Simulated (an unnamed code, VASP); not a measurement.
# Cross-check of InGaP2 (Ga0.5In0.5P, ordered zincblende-derived alloy) between VASP and the unnamed code

Aim: how closely do two programs agree when they are given the same cell, functional and k mesh? The cell is invented: As first built, before any earlier steps moved the atoms or strained the cell (in the runner's words): 1x2x2 conventional cells of the GaP type (32 atoms: 16 P, 8 Ga, 8 In); Ga/In share their sites, the best of 600 random draws by like-pair counts in two shells; start lattice by linear mixing of the end members' cells; atoms moved at random by 0.02 A. It may not be a known or stable phase. Of the first pair: The structure shown is the end of the unnamed-code relaxation below.

Program: the unnamed code. Level of theory: plane waves, with VASP 6.6.1 beside it; PBE, PBE with D3(BJ) and PBEsol. Results are calculated unless marked as measured.

## Step 1: Starting point

The structure is orthorhombic, space group Cmm2 (No. 35). Conventional cell: a = 16.191 Å, b = 16.226 Å, c = 5.731 Å, α = 90.00°, β = 90.00°, γ = 90.00°. Nearest to P lie 2 Ga at 2.39 to 2.41 Å and 2 In at 2.56 to 2.57 Å. Nearest to P lie 3 Ga at 2.39 to 2.41 Å and 1 In at 2.60 Å. P has 2 Ga at 2.40 Å and 2 In at 2.55 to 2.57 Å nearest. Nearest to P lie 3 Ga at 2.41 to 2.43 Å and 1 In at 2.56 Å. Nearest to P lie 1 Ga at 2.38 Å and 3 In at 2.55 to 2.56 Å. Nearest to P lie 4 In at 2.53 to 2.55 Å. It derives from GaP. Farther neighbours are not listed.

## Step 2: unnamed code: relaxation, PBE

The unnamed code runs on its default PAW (the set named soft_2) files.

This run makes the geometry at which the two programs are then compared.

File input.yaml:

```yaml
crystal:
  lattice:
    - [5.73102, 2.0e-05, 4.0e-05]
    - [5.0e-05, 11.46134, 0.01232]
    - [8.0e-05, 0.01232, 11.46114]
  atoms:
    - { symbol: P, position: [0.2502, 0.13936, 0.37388] }
    - { symbol: P, position: [0.23687, 0.37976, 0.13014] }
    - { symbol: P, position: [0.78364, 0.12635, 0.12387] }
    - { symbol: P, position: [0.73206, 0.36665, 0.36685] }
    - { symbol: P, position: [0.23691, 0.12012, 0.8705] }
    - { symbol: P, position: [0.25017, 0.36048, 0.62673] }
    - { symbol: P, position: [0.73209, 0.1332, 0.63374] }
    - { symbol: P, position: [0.78363, 0.37349, 0.87674] }
    - { symbol: P, position: [0.26497, 0.6165, 0.36686] }
    - { symbol: P, position: [0.25012, 0.87636, 0.11087] }
    - { symbol: P, position: [0.73204, 0.61649, 0.117] }
    - { symbol: P, position: [0.75786, 0.87664, 0.37358] }
    - { symbol: P, position: [0.25021, 0.62348, 0.88972] }
    - { symbol: P, position: [0.26491, 0.88338, 0.63378] }
    - { symbol: P, position: [0.75789, 0.6232, 0.62701] }
    - { symbol: P, position: [0.73203, 0.88337, 0.88358] }
    - { symbol: Ga, position: [0.00015, 0.00023, 0.99628] }
    - { symbol: Ga, position: [0.00018, 0.25391, 0.25001] }
    - { symbol: Ga, position: [0.00017, 0.24591, 0.75062] }
    - { symbol: Ga, position: [0.49815, 0.005, 0.75535] }
    - { symbol: Ga, position: [0.49785, 0.24992, 0.5003] }
    - { symbol: Ga, position: [0.00019, 0.49962, 0.00429] }
    - { symbol: Ga, position: [0.49814, 0.49489, 0.24525] }
    - { symbol: Ga, position: [0.49778, 0.74994, 0.00031] }
    - { symbol: In, position: [0.50075, 0.00461, 0.2456] }
    - { symbol: In, position: [0.50168, 0.24994, 0.00034] }
    - { symbol: In, position: [0.00017, 0.00878, 0.50513] }
    - { symbol: In, position: [0.00011, 0.74507, 0.24143] }
    - { symbol: In, position: [0.00019, 0.49105, 0.49544] }
    - { symbol: In, position: [0.00012, 0.75475, 0.75919] }
    - { symbol: In, position: [0.5008, 0.49521, 0.75497] }
    - { symbol: In, position: [0.50095, 0.74995, 0.50033] }
kpoints:
  mp_grid: { grid: [3, 2, 2], shift: [0.0, 0.5, 0.5] }
hamiltonian:
  xc: pbe
scf:
  occupations: { method: fermi_dirac, width: 0.01 }
output:
  forces: true
  stress: true
relax:
  f_tol: 0.02
  max_steps: 25
  cell: { stress_tol: 0.1 }
basis:
  ecutwfc: "520 eV"
```

Launch:

```
$ dft run input.yaml --threads 8 --pin off --max-ram 15360MiB --backend cpu --events-out ev --progress --plain --runs-dir out
```

Numbers of over 12 decimals in the logs are rounded to 6 here.

Log:

```text
The last accepted step is kept in <dir> (removed where the run ends without a failure and the disk answers)
Engine: dft, aarch64-unknown-linux-gnu
Pseudopotentials: kind: paw
Pseudopotential: P, paw, valence charge 5, recommended cutoff 420 eV (normal), P.paw
Pseudopotential: Ga, paw, valence charge 13, recommended cutoff 420 eV (normal), Ga.paw
Pseudopotential: In, paw, valence charge 13, recommended cutoff 420 eV (normal), In.paw
Functional definition: PBE
  parameter kappa = 0.804
  parameter beta = 0.066725
  exchange = pbe_x(kappa = kappa, mu = beta*pi^2/3)
  correlation = pbe_c(beta = beta)
Crystal: 32 atoms, lattice volume = 752.826 Å³
Basis set: ecut = 520 eV, 20289 PW (Γ), exchange–correlation on 90×180×180 points (8 copies of the dense FFT grid, shifted against one another)
Bands: 176, of which v1, the nominal top of the filled ones, is band 144 counted from 1 (143 counted from 0)
Symmetry: 1 space group operations
Space group: P1 (ITA 1), of the structure as read, at distance tolerance 9.1e-5 Å
k-points: 6 of 12 (time reversal used)
Non-local potential: P, projectors of the file, l = 0: 2, l = 1: 2, l = 2: 2
Non-local potential: Ga, projectors of the file, l = 0: 2, l = 1: 2, l = 2: 3, l = 3: 1
Non-local potential: In, projectors of the file, l = 0: 2, l = 1: 2, l = 2: 2, l = 3: 2
PAW form: soft (Blöchl's): semilocal exchange-correlation on the pseudo side does not see the compensation charge
PAW one-centre angular grid: P, 110 points (default); XC on 64 Gauss nodes
PAW one-centre angular grid: Ga, 590 points (default); XC on 64 Gauss nodes
PAW one-centre angular grid: In, 590 points (default); XC on 64 Gauss nodes
Initial density: superposition of atomic densities (neutral atoms: chi_scale 0, normalization atom), corrected by the library's trained network
Initial wavefunctions: pseudopotential atomic-orbital guess
Functional: x = pbe(κ = 0.804, μ = 0.219515), c = pbe(β = 0.066725)
SCF iter   1: F=—  HF=-87147.984313 eV  |F-HF|=—  |Δ(HF+E_count)|=         —  Δρ=1.53e-3  dr2=3.30e-2  ethr=1.77e-3  ⟨swp⟩=8.0  Hψ=4712  notcnv=0  defer=12
preconditioner: auto → Resta (q_TF=auto, 2.325 Å⁻¹)  ε∞=3.9  [insulator: Δε(μ)=1.566 eV  Ē_g=13.433 eV  σ=0.010 eV  W_gap=1.00  n_scr=158 (ndim 8)  ℏωp=23.0 eV  f_vac=0.019  D(μ)=0.00/eV (n_scr^D=0)  ε∞_Penn≈3.9]
SCF iter   2: F=—  HF=-87147.961101 eV  |F-HF|=—  |Δ(HF+E_count)|=   2.32e-2  Δρ=7.56e-4  dr2=7.28e-3  ethr=1.14e-5  ⟨swp⟩=3.0  Hψ=2261  notcnv=0  defer=152
SCF iter   3: F=—  HF=-87147.961662 eV  |F-HF|=—  |Δ(HF+E_count)|=   5.61e-4  Δρ=4.73e-4  dr2=1.39e-3  ethr=2.53e-6  ⟨swp⟩=2.0  Hψ=1808  notcnv=0  defer=152
SCF iter   4: F=—  HF=-87147.961091 eV  |F-HF|=—  |Δ(HF+E_count)|=   5.71e-4  Δρ=1.68e-4  dr2=3.10e-4  ethr=4.82e-7  ⟨swp⟩=2.0  Hψ=1794  notcnv=0  defer=152
SCF iter   5: F=—  HF=-87147.961399 eV  |F-HF|=—  |Δ(HF+E_count)|=   3.08e-4  Δρ=5.63e-5  dr2=4.40e-5  ethr=1.08e-7  ⟨swp⟩=2.0  Hψ=1657  notcnv=0  defer=152
SCF iter   6: F=—  HF=-87147.961377 eV  |F-HF|=—  |Δ(HF+E_count)|=   2.22e-5  Δρ=2.63e-5  dr2=4.06e-6  ethr=1.53e-8  ⟨swp⟩=2.0  Hψ=1288  notcnv=0  defer=152
SCF iter   7: F=—  HF=-87147.961380 eV  |F-HF|=—  |Δ(HF+E_count)|=   3.08e-6  Δρ=5.60e-6  dr2=7.96e-7  ethr=1.41e-9  ⟨swp⟩=3.0  Hψ=1843  notcnv=0  defer=152
SCF iter   8: F=-87147.961380 eV  HF=-87147.961380 eV  |F-HF|=7.83e-9  |Δ(HF+E_count)|=   3.05e-7  Δρ=1.82e-6  dr2=3.02e-8  ethr=3.47e-11  ⟨swp⟩=3.0  Hψ=3522  notcnv=0
SCF 1 converged in 8 iterations: F = -87147.961380 eV  dr2 = 3.02e-8
  greatest PAW one-centre occupation: 0.994 electrons in one spin orbital (limit 2), on the Ga atom at site 23 (counted from 0), in its partial waves of l = 2
relax step   1: F+E_penalty+E_count = -87147.96138023 eV  Δ(F+E_penalty+E_count) = +0.000e0 eV  max|allowed force component| = 2.786e-3 eV/Å  Δτ_max = 0.0000 Å  P = +0.004 GPa  Ω = 752.826 Å³  (8 SCF iters, dr2 threshold 1.00e-7 eV, accepted)
Initial density: handed on by an earlier stage of this run
Initial wavefunctions: pseudopotential atomic-orbital guess (no wavefunctions were taken with the density)
iter 1 solved again at ethr=1.68e-7 eV; its pass at ethr=3.10e-3 eV (dr2=4.84e-4 eV) is discarded
SCF iter   1: F=—  HF=-87147.961449 eV  |F-HF|=—  |Δ(HF+E_count)|=         —  Δρ=2.08e-6  dr2=3.38e-8  ethr=1.68e-7  ⟨swp⟩=5.0  Hψ=8418  notcnv=0
eigensolver tolerance schedule: the retry pair's looser diagonalisation over-reported the residual by 14321.12 of it (diagonalisation noise at 3.48 of the residual, at the tolerance the schedule requests for it); recorded, not acted on — ethr = c·dr2/N_el stays at c = 1.0e-1
preconditioner: auto → Resta (q_TF=auto, 2.325 Å⁻¹)  ε∞=3.9  [insulator: Δε(μ)=1.578 eV  Ē_g=13.425 eV  σ=0.010 eV  W_gap=1.00  n_scr=158 (ndim 8)  ℏωp=23.0 eV  f_vac=0.013  D(μ)=0.00/eV (n_scr^D=0)  ε∞_Penn≈3.9]
SCF iter   2: F=—  HF=-87147.961380 eV  |F-HF|=—  |Δ(HF+E_count)|=   6.83e-5  Δρ=7.41e-7  dr2=3.95e-9  ethr=1.17e-11  ⟨swp⟩=4.0  Hψ=2307  notcnv=0
SCF iter   3: F=—  HF=-87147.961380 eV  |F-HF|=—  |Δ(HF+E_count)|=   3.73e-9  Δρ=5.41e-7  dr2=2.17e-9  ethr=1.00e-12  ⟨swp⟩=5.0  Hψ=3792  notcnv=0
SCF iter   4: F=-87147.961380 eV  HF=-87147.961380 eV  |F-HF|=7.57e-10  |Δ(HF+E_count)|=   5.56e-9  Δρ=1.94e-7  dr2=5.39e-10  ethr=1.00e-12  ⟨swp⟩=4.8  Hψ=3099  notcnv=0
SCF 2 converged in 4 iterations: F = -87147.961380 eV  dr2 = 5.39e-10
relax step   2: F+E_penalty+E_count = -87147.96138026 eV  Δ(F+E_penalty+E_count) = -2.523e-8 eV  max|allowed force component| = 2.789e-3 eV/Å  Δτ_max = 0.0000 Å  P = +0.004 GPa  Ω = 752.826 Å³  stress off target by 6.20e-3 GPa  SCF on the basis re-selected at this cell (its energy is not comparable with the rows above)  (4 SCF iters)
basis re-selected at this cell: Δ(F+E_penalty+E_count) = -2.523e-8 eV, ΔP = +0.000 GPa vs the last step (what re-selecting the basis moved, of the pressure what is left beyond the Pulay correction that the steps carried, after the strain that the cell walked since its last selection, with what the two solves' SCF thresholds leave and, on support functions, any second-order correction that the steps lacked; it is no m [...]
SCF converged after 4 iterations
Free energy (F): -87147.961380 eV
Harris-Foulkes:  -87147.961380 eV  (|F-HF|=7.57e-10)
Internal energy: -87147.961380 eV  (E = F + TS)
E sigma→0 (E₀):  -87147.961380 eV
Fermi energy:    7.371516 eV
--- Per-component energies (eV) ---
  E_band       = -986.815216
  E_kinetic    = 3980.736230
  E_local      = -29377.382735  (includes V_loc(G=0)·N_el)
  E_nonlocal   = 6883.776847
  E_hartree    = 12803.051018
  E_xc         = -3249.716266
  E_vxc        = -2218.754476  (∫ρ·V_xc dr)
  E_paw        = -58273.640784  (= ΣΔE_a)
  E_vpaw       = -5861.293406  (= ΣTr[D̂ρ^β])
  E_aug_tail   = -0.000046  (compensation charges beyond the density's cutoff)
  E_ewald      = -19914.785645
  E_smearing   = -0.000000  (= −TS)
  E_closure    = -0.000000  (closes the sum)
  Σ components = -87147.961380   (vs F -87147.961380, Δ=0.00e0)
--- Forces (eV/Å), atoms counted from 1 ---
  atom   1  P     -0.00081099    -0.00055234    -0.00120761
  atom   2  P      0.00070047    -0.00155243    -0.00093256
  atom   3  P      0.00050459     0.00019482     0.00044807
  atom   4  P      0.00057189    -0.00092938     0.00049491
  atom   5  P      0.00106491     0.00053401     0.00059626
  atom   6  P     -0.00067760    -0.00063203     0.00034375
  atom   7  P      0.00026481     0.00069956    -0.00050615
  atom   8  P      0.00054569    -0.00073394     0.00005620
  atom   9  P     -0.00082874    -0.00147403    -0.00158825
  atom  10  P     -0.00040336     0.00033392    -0.00020449
  atom  11  P      0.00095990    -0.00070270     0.00003142
  atom  12  P     -0.00149113     0.00122225    -0.00068349
  atom  13  P     -0.00081056     0.00003892     0.00086921
  atom  14  P     -0.00014599     0.00131821     0.00093970
  atom  15  P     -0.00111319    -0.00079550     0.00047409
  atom  16  P      0.00047399     0.00006010     0.00049584
  atom  17  Ga     0.00047046    -0.00001160     0.00056065
  atom  18  Ga    -0.00013277     0.00095222    -0.00064297
  atom  19  Ga     0.00055941     0.00090847    -0.00036001
  atom  20  Ga    -0.00009481    -0.00278932    -0.00156406
  atom  21  Ga     0.00084887     0.00086301     0.00065604
  atom  22  Ga    -0.00020770     0.00053531     0.00026719
  atom  23  Ga     0.00073076     0.00211722     0.00194975
  atom  24  Ga     0.00085039    -0.00057008    -0.00093855
  atom  25  In     0.00097580    -0.00126933     0.00162928
  atom  26  In    -0.00119119     0.00017925    -0.00100262
  atom  27  In    -0.00050555    -0.00000956     0.00142531
  atom  28  In     0.00034387    -0.00087244     0.00032781
  atom  29  In    -0.00070932     0.00059199    -0.00027320
  atom  30  In     0.00008701     0.00088055    -0.00063794
  atom  31  In     0.00029852     0.00211578    -0.00090745
  atom  32  In    -0.00112866    -0.00065094    -0.00011614
  max |Σ_I F_I| component: 1.98e-7 eV/Å
--- Stress (GPa, compression-positive) ---
        0.000374      -0.000377      -0.000090
       -0.000377       0.004891      -0.000636
       -0.000090      -0.000636       0.005887
  P = ⅓ Tr σ = 0.0037 GPa (0.037 kbar)
--- Relaxed structure (1 steps of the walk, 1 accepted, 1 SCFs on fresh bases) ---
  F+E_penalty+E_count = -87147.96138026 eV   max|allowed force component| = 2.789e-3 eV/Å   (the final SCF, on the basis selected at the relaxed cell)
  cell:  # Å, volume = 752.8260 Å³
    - [5.73102, 2.0e-5, 4.0e-5]
    - [5.0e-5, 11.46134, 0.01232]
    - [8.0e-5, 0.01232, 11.46114]
  atoms:
    - { symbol: P, position: [0.250200, 0.139360, 0.37388] }
    - { symbol: P, position: [0.236870, 0.379760, 0.13014] }
    - { symbol: P, position: [0.783640, 0.12635, 0.123870] }
    - { symbol: P, position: [0.73206, 0.366650, 0.36685] }
    - { symbol: P, position: [0.236910, 0.120120, 0.8705] }
    - { symbol: P, position: [0.250170, 0.360480, 0.62673] }
    - { symbol: P, position: [0.732090, 0.133200, 0.63374] }
    - { symbol: P, position: [0.783630, 0.373490, 0.87674] }
    - { symbol: P, position: [0.264970, 0.6165, 0.366860] }
    - { symbol: P, position: [0.250120, 0.876360, 0.11087] }
    - { symbol: P, position: [0.732040, 0.61649, 0.117000] }
    - { symbol: P, position: [0.757860, 0.876640, 0.373580] }
    - { symbol: P, position: [0.250210, 0.623480, 0.88972] }
    - { symbol: P, position: [0.264910, 0.883380, 0.633780] }
    - { symbol: P, position: [0.75789, 0.6232, 0.627010] }
    - { symbol: P, position: [0.732030, 0.88337, 0.88358] }
    - { symbol: Ga, position: [0.00015, 0.00023, 0.996280] }
    - { symbol: Ga, position: [0.00018, 0.253910, 0.250010] }
    - { symbol: Ga, position: [0.00017, 0.245910, 0.75062] }
    - { symbol: Ga, position: [0.498150, 0.005, 0.755350] }
    - { symbol: Ga, position: [0.497850, 0.249920, 0.500300] }
    - { symbol: Ga, position: [0.00019, 0.499620, 0.00429] }
    - { symbol: Ga, position: [0.498140, 0.49489, 0.24525] }
    - { symbol: Ga, position: [0.497780, 0.749940, 0.00031] }
    - { symbol: In, position: [0.50075, 0.00461, 0.2456] }
    - { symbol: In, position: [0.501680, 0.249940, 0.00034] }
    - { symbol: In, position: [0.00017, 0.00878, 0.50513] }
    - { symbol: In, position: [0.00011, 0.74507, 0.24143] }
    - { symbol: In, position: [0.00019, 0.49105, 0.495440] }
    - { symbol: In, position: [0.00012, 0.754750, 0.75919] }
    - { symbol: In, position: [0.500800, 0.495210, 0.75497] }
    - { symbol: In, position: [0.500950, 0.74995, 0.50033] }
```

Wall time 50 s (8 threads of Arm Neoverse V1, shared host); peak memory 4.6 GiB.

## Step 3: VASP: single point, PBE, relaxed cell

The same cell, functional, mesh and smearing now go to VASP, with its own data sets.

Lines of VASP's logs that name or quote its potential files are left out.

File INCAR:

```
SYSTEM = InGaP2
PREC = Accurate
ENCUT = 500
EDIFF = 1E-06
NELM = 120
ISMEAR = -1
SIGMA = 0.01
LREAL = Auto
ALGO = Normal
GGA = PE
NBANDS = 168
LORBIT = 11
LWAVE = .FALSE.
LCHARG = .FALSE.
ISIF = 2
ISYM = 0
LASPH = .TRUE.
GGA_COMPAT = .FALSE.
EFERMI = MIDGAP
KPAR = 4
```

File POSCAR:

```
InGaP2
1.0
    5.7310200000      0.0000200000      0.0000400000
    0.0000500000     11.4613400000      0.0123200000
    0.0000800000      0.0123200000     11.4611400000
P Ga In
16 8 8
Direct
    0.2502000000      0.1393600000      0.3738800000
    0.2368700000      0.3797600000      0.1301400000
    0.7836400000      0.1263500000      0.1238700000
    0.7320600000      0.3666500000      0.3668500000
    0.2369100000      0.1201200000      0.8705000000
    0.2501700000      0.3604800000      0.6267300000
    0.7320900000      0.1332000000      0.6337400000
    0.7836300000      0.3734900000      0.8767400000
    0.2649700000      0.6165000000      0.3668600000
    0.2501200000      0.8763600000      0.1108700000
    0.7320400000      0.6164900000      0.1170000000
    0.7578600000      0.8766400000      0.3735800000
    0.2502100000      0.6234800000      0.8897200000
    0.2649100000      0.8833800000      0.6337800000
    0.7578900000      0.6232000000      0.6270100000
    0.7320300000      0.8833700000      0.8835800000
    0.0001500000      0.0002300000      0.9962800000
    0.0001800000      0.2539100000      0.2500100000
    0.0001700000      0.2459100000      0.7506200000
    0.4981500000      0.0050000000      0.7553500000
    0.4978500000      0.2499200000      0.5003000000
    0.0001900000      0.4996200000      0.0042900000
    0.4981400000      0.4948900000      0.2452500000
    0.4977800000      0.7499400000      0.0003100000
    0.5007500000      0.0046100000      0.2456000000
    0.5016800000      0.2499400000      0.0003400000
    0.0001700000      0.0087800000      0.5051300000
    0.0001100000      0.7450700000      0.2414300000
    0.0001900000      0.4910500000      0.4954400000
    0.0001200000      0.7547500000      0.7591900000
    0.5008000000      0.4952100000      0.7549700000
    0.5009500000      0.7499500000      0.5003300000
```

File KPOINTS:

```
Points of the shifted mesh
12
Reciprocal
 0.0000000000  0.2500000000  0.2500000000 1
 0.0000000000  0.2500000000  0.7500000000 1
 0.0000000000  0.7500000000  0.2500000000 1
 0.0000000000  0.7500000000  0.7500000000 1
 0.3333333333  0.2500000000  0.2500000000 1
 0.3333333333  0.2500000000  0.7500000000 1
 0.3333333333  0.7500000000  0.2500000000 1
 0.3333333333  0.7500000000  0.7500000000 1
 0.6666666667  0.2500000000  0.2500000000 1
 0.6666666667  0.2500000000  0.7500000000 1
 0.6666666667  0.7500000000  0.2500000000 1
 0.6666666667  0.7500000000  0.7500000000 1
```

The projector-augmented-wave data sets are P, Ga_d and In_d (PBE family, release 64).

Launch:

```
$ mpirun -np 4 vasp_std
```

Log:

```text
[banner, memory and clock lines left out]
running    4 mpi-ranks, on    1 nodes
[...]
LDA part: xc-table for (Slater+PW92), standard interpolation
 POSCAR, INCAR and KPOINTS ok, starting setup
[...]
entering main loop
       N       E                     dE             d eps       ncg     rms          rms(c)
DAV:   1     0.358328610452E+04    0.35833E+04   -0.11533E+05  4184   0.218E+03
DAV:   2     0.739308933271E+03   -0.28440E+04   -0.27602E+04  4048   0.653E+02
DAV:   3    -0.312886139355E+02   -0.77060E+03   -0.72770E+03  4680   0.269E+02
DAV:   4    -0.137350886066E+03   -0.10606E+03   -0.10282E+03  5000   0.900E+01
[...]
DAV:  14    -0.139687731371E+03   -0.43775E-04   -0.48032E-04  6712   0.779E-02    0.279E-02
DAV:  15    -0.139687732882E+03   -0.15117E-05   -0.24856E-05  4728   0.357E-02    0.114E-02
DAV:  16    -0.139687732069E+03    0.81358E-06   -0.47508E-06  3304   0.365E-02
   1 F= -.13968773E+03 E0= -.13968773E+03  d E =0.000000E+00
```

From OUTCAR (step 3):

```text
  Total       -0.0821263     -0.1086745     -0.1041844     -0.0049035     -0.0160243      0.0113817
  in kB       -0.1747827     -0.2312830     -0.2217271     -0.0104357     -0.0341032      0.0242227
  external PRESSURE =      -0.2092643 kB  Pullay stress =       0.0000000 kB

 POSITION                                       TOTAL-FORCE (eV/Angst)
 -----------------------------------------------------------------------------------
      1.43394      1.60186      4.28682        -0.000493      0.003932     -0.005063
      1.35754      4.35417      1.49624         0.000659     -0.005264     -0.003945
      4.49107      1.44968      1.42128         0.001407      0.000384     -0.002090
      4.19550      4.20683      4.20907         0.000146      0.003540      0.002027
      1.35781      1.38747      9.97841         0.002019      0.005118      0.005346
      1.43380      4.13931      7.18749         0.000427     -0.002823      0.001348
      4.19568      1.53447      7.26505         0.001315     -0.002480     -0.002547
      4.49109      4.29151     10.05307        -0.000424     -0.001083      0.000540
      1.51861      7.07044      4.21224        -0.002638     -0.001954      0.001494
      1.43350     10.04563      1.28150        -0.001532      0.003993     -0.004860
      4.19538      7.06726      1.34858         0.001957      0.001565      0.001599
      4.34338     10.05209      4.29248        -0.001186      0.003028     -0.002997
      1.43406      7.15688     10.20490        -0.000713     -0.002276      0.003892
      1.51830     10.13253      7.27474        -0.002886      0.000578     -0.000068
[...]
-----------------------------------------------------------------------------------
    total drift:                                0.038612     -0.007866      0.020776

  FREE ENERGIE OF THE ION-ELECTRON SYSTEM (eV)
  ---------------------------------------------------
  free  energy   TOTEN  =      -139.6877320687 eV

  energy  without entropy=     -139.6877320687  energy(sigma->0) =     -139.68773207

[... 3 further parts left out ...]
[key lines of the parts left out:]
E-fermi :   5.3615
```

The run ends at a pressure of -0.02 GPa, with forces up to 0.0092 eV/Å.

(Part 1 of 3 ends here.)

[Lines on the potential files, build, host, timing and source positions are cut from VASP's logs without a mark.]

[Logs are printed without paths, hosts, clocks, repeated set-up lines and the standing remarks that a program may print on its own settings, such as how far it seeks lower states.]

[Hosts, paths, dates, database ids (printed as entryN), source tags and the programs' standing remarks are cut or masked in the printed files.]

[VASP runs that did not converge can be left out without a line of their own.]
